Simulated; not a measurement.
Two states of BaMnO$_{3}$

```xyz
10
Lattice="5.6318 0.0000 0.0000 -2.8159 4.8772 0.0000 0.0000 0.0000 4.7535" Properties=species:S:1:pos:R:3 pbc="T T T"
Ba   -0.0003    3.2517    3.5651
Ba    2.8156    1.6256    1.1884
O     0.0000    1.5412    1.1884
O     4.2970    0.7706    3.5651
O     1.4812    4.1066    1.1884
O     2.8159    3.3360    3.5651
O    -1.4812    4.1066    1.1884
O     1.3347    0.7706    3.5651
Mn    0.0000    0.0000    0.0000
Mn    0.0000    0.0000    2.3767
```

The numbers come from plane-wave PAW DFT: PBE, with U_eff = 3.5 eV on Mn d (all-electron-ortho-atomic projectors), 420 eV, 5×5×5 Γ-centred k points, fermi-dirac occupations (width 0.1 eV). Nothing was relaxed.

State A: Mn9 up, Mn10 up (collinear spin). State B: Mn9 up, Mn10 down (collinear spin).

Task: Which state is lower, and how do they differ?

Result: State B is lower by 28.6 meV an atom at zero smearing.

| state | free energy (meV/atom) | largest moment in a small sphere (μB) | net moment (μB/cell) | gap on mesh (eV) | pressure (GPa) | largest force (eV/Å) |
| --- | --- | --- | --- | --- | --- | --- |
| A | 28.6 | 2.69 | 6.00 | 1.17 | 4.6 | 1.27 |
| B | 0.0 | 2.61 | 0.00 | 2.22 | 3.4 | 1.24 |

Origin: a database entry at a rescaled volume. Caveats: an odd or shifted mesh can miss the band edges, so this level's true gap may be smaller.

Of two timed runs behind this (inputs of 10 atoms), the shorter needed 47 s of wall time and the longer 65 s, on 2 threads of Intel Xeon 6975P-C (Granite Rapids). Launch command: `dft run input.yaml --threads 2 --pin off --max-ram 5120MiB --backend cpu --events-out ev --progress --plain --runs-dir out`. The hosts were shared with other jobs. The program was a development build.
